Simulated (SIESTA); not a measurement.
MoPt:

```
Pt Mo
1.0
     2.82147    0.00000    0.00000
    -1.41074    2.44347    0.00000
     0.00000    0.00000    4.52709
Pt Mo
1 1
Cartesian
  0.0000 1.6290 2.2635
  1.4107 0.8145 0.0000
```

The cell comes from a database or a generator and needn't be the stable form of this composition.

- Program: SIESTA 5.4.2
- Task: single point
- Functional: PBEsol
- Potentials or basis: PseudoDojo 0.4 standard (PBEsol files)
- Basis: DZP (energy shift 0.003 Ry; two zetas on semicore shells)
- Grid cutoff: 800 Ry
- Energy shift: 0.003 Ry
- k mesh: 11 × 11 × 6
- Occupations: fermi-dirac, width 0.05 eV
- Spin: no spin polarisation

On this cell: pressure -8.5 GPa; largest force under 0.003 eV/Å; band gap on the k mesh none (metal or under the smearing width).

The same run follows on a disturbed copy (atoms moved at random, drawn with an rms of 0.05 Å):

```
Pt Mo
1.0
     2.82147    0.00000    0.00000
    -1.41074    2.44347    0.00000
     0.00000    0.00000    4.52709
Pt Mo
1 1
Direct
  0.34047 0.67030 0.50350
  0.67742 0.33100 0.01314
```

Problem. What changes?

Solution. The energy (extrapolated to zero smearing) moves by +6.1 meV/atom; pressure -8.3 GPa; largest force 0.518 eV/Å; band gap on the k mesh none (metal or under the smearing width).

Forces on the atoms (eV/Å):
```
Pt   0.097 -0.076  0.503
Mo  -0.097  0.077 -0.503
```

Stress tensor (GPa, compression positive):
```
-9.36  0.29  0.13
 0.29 -8.89 -0.10
 0.13 -0.10 -6.74
```

Caveats: short orbitals over semicore shells can move pressures by several GPa; the basis of atomic orbitals isn't converged, which shifts pressures, moduli and gaps.

Timing: two timed runs behind this (PBEsol single point; inputs of 2 atoms) took 2.5 min of wall time each, on one thread of Intel Xeon Platinum 8259CL (Skylake/Cascade Lake). Launch command of the longer: `siesta MoPt.fdf > MoPt.out 2>&1`. The hosts were shared, so the times are rough.
